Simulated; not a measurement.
## SrAlSi: strain energy, fitted

SrAlSi, P-6m2, a = 4.242 Å, c = 4.636 Å. The structure is a Materials Project entry; whether it is the stable form wasn't checked. The program: PBEsol, PAW, 420 eV, Γ-centred 12×12×10 mesh on 3 atoms, Gaussian smearing 0.10 eV; no spin polarisation. Series: uniaxial strain along c, with a, b and atoms relaxed; x is the strain in per cent. y is the free energy over the unstrained cell, V0 = 24.080 Å³/atom.

| x (%) | y (meV/atom) |
| --- | --- |
| -3.0 | 4.69 |
| -2.0 | 2.05 |
| -1.0 | 0.50 |
| 0.0 | 0.00 |
| 1.0 | 0.49 |
| 2.0 | 1.93 |
| 3.0 | ? |

Fit y = c2 x² + c3 x³ to the other rows, turn c2 into a modulus, and predict the missing energy.

Least squares on the rows shown. y = 0.4977 x² − 0.007747 x³. In eV per unit strain² c2 is 4.977; this is Young's modulus along the axis (E = ½ Y V0 ε²): 2 × 4.977 × 160.2 / (24.080) = 66 GPa. At x = 3.0 the fit asked for gives 4.27 meV/atom. The run gave 4.29 meV/atom, so the fit is 0.02 meV/atom too low, a small miss on the scale of the series.

Wall time of the runs with 3 atoms in the input, where recorded: PBEsol single point, 9.7 s; PBEsol cell relaxation (6 runs), 81 s to 1.7 min each. They ran on one thread (processor not recorded). The times give a sense of scale, and aren't a controlled comparison. The program was a development build.
